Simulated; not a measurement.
# NaTiS2: energy and pressure over a range of volumes

The task here is to estimate one member of a computed series from the others.

Method: DFT LDA, scalar-relativistic.

## The system as given

It takes space group R-3m (No. 166, trigonal). Conventional cell: a = 3.469 Å, b = 3.469 Å, c = 20.580 Å, α = 90.00°, β = 90.00°, γ = 120.00°. Around Na (site symmetry -3m) lie 6 S at 2.98 Å. Ti (site symmetry -3m) has 6 S at 2.35 Å in its first shell of neighbours. S (site symmetry 3m) is surrounded by 3 Ti at 2.35 Å and 3 Na at 2.98 Å.

Structure file:

```xyz
4
Lattice="1.7345 1.0014 6.8600 -1.7345 1.0014 6.8600 0.0000 -2.0028 6.8600" Properties=species:S:1:pos:R:3 pbc="T T T"
Na    0.0000    0.0000   10.2900
Ti    0.0000    0.0000    0.0000
S     0.0000    0.0000    5.6389
S     0.0000    0.0000   14.9411
```

Atoms are numbered in the order of the input: Na1, Ti2, S3, S4.

The first run:

File input.yaml:

```yaml
crystal:
  lattice:
    - [1.6990916548, 0.9809710242, 6.7199607058]
    - [-1.6990916548, 0.9809710242, 6.7199607058]
    - [0.0, -1.9619420485, 6.7199607058]
  atoms:
    - { symbol: Na, position: [0.5, 0.5, 0.5] }
    - { symbol: Ti, position: [0.0, 0.0, 0.0] }
    - { symbol: S, position: [0.274, 0.274, 0.274] }
    - { symbol: S, position: [0.726, 0.726, 0.726] }
kpoints:
  mp_grid: { grid: [11, 11, 11] }
  band_path:
    path:
      - [0.0, 0.0, 0.0]
      - [0.5, 0.5, 0.5]
      - [0.8191268158, 0.1808731842, 0.5]
      - [0.5, -0.1808731842, 0.1808731842]
      - [0.5, 0.0, 0.0]
      - [0.0, 0.0, 0.0]
      - [0.3404365921, -0.3404365921, 0.0]
      - [0.6595634079, 0.0, 0.3404365921]
      - [0.5, 0.0, 0.5]
    npoints: 5
scf:
  occupations: { method: fermi_dirac, width: 0.08 }
hamiltonian:
  xc: lda
  pseudopotentials: { kind: all_electron, lapw: { basis_error: 0.001 } }
output:
  forces: true
  stress: true
  eigenvalues: true
```

Started as:

```
> dft run input.yaml --threads 1 --pin off --max-ram 4096MiB --backend cpu --events-out ev --progress --plain --runs-dir out
```

Among the steps run: Volume × 0.94, LAPW; Volume × 0.94, PAW; Volume × 0.94, crystal datasets; Volume × 0.98, LAPW; Volume × 0.98, PAW; Volume × 0.98, crystal datasets; Volume × 1.01, LAPW; Volume × 1.01, PAW; Volume × 1.01, crystal datasets; Volume × 1.04, LAPW; Volume × 1.04, PAW; Volume × 1.04, crystal datasets.

One table of the session follows, with a row left open; its other results are not shown here.

| method | volume (Å³/atom) | pressure (GPa) | largest force (eV/Å) |
| --- | --- | --- | --- |
| LAPW | 16.801 | 13.01 | 3.699 |
| LAPW | 17.516 | 7.98 | 3.084 |
| LAPW | 18.052 | 4.80 | 2.671 |
| LAPW | 18.588 | 2.05 | 2.297 |
| PAW | 16.801 | 12.97 | 3.693 |
| PAW | 17.516 | 7.95 | 3.079 |
| PAW | 18.052 | 4.77 | 2.667 |
| PAW | 18.588 | ? | ? |
| crystal datasets | 16.801 | 13.01 | 3.699 |
| crystal datasets | 17.516 | 7.98 | 3.084 |
| crystal datasets | 18.052 | 4.80 | 2.671 |
| crystal datasets | 18.588 | 2.05 | 2.297 |

Q: Estimate the row for PAW, 18.588 from the others.

The run gave: pressure (GPa): 2.03; largest force (eV/Å): 2.293. In the column «pressure (GPa)» it is the lowest.

Caveats from the session: Warnings in the runs' records: crystal datasets made.

Timing: 12 timed runs behind this (inputs of 4 atoms) needed 12 s to 1.9 min of wall time each (median 53 s), on one thread of Arm Neoverse V1. The hosts were shared, so the times are rough. The program was a development build.
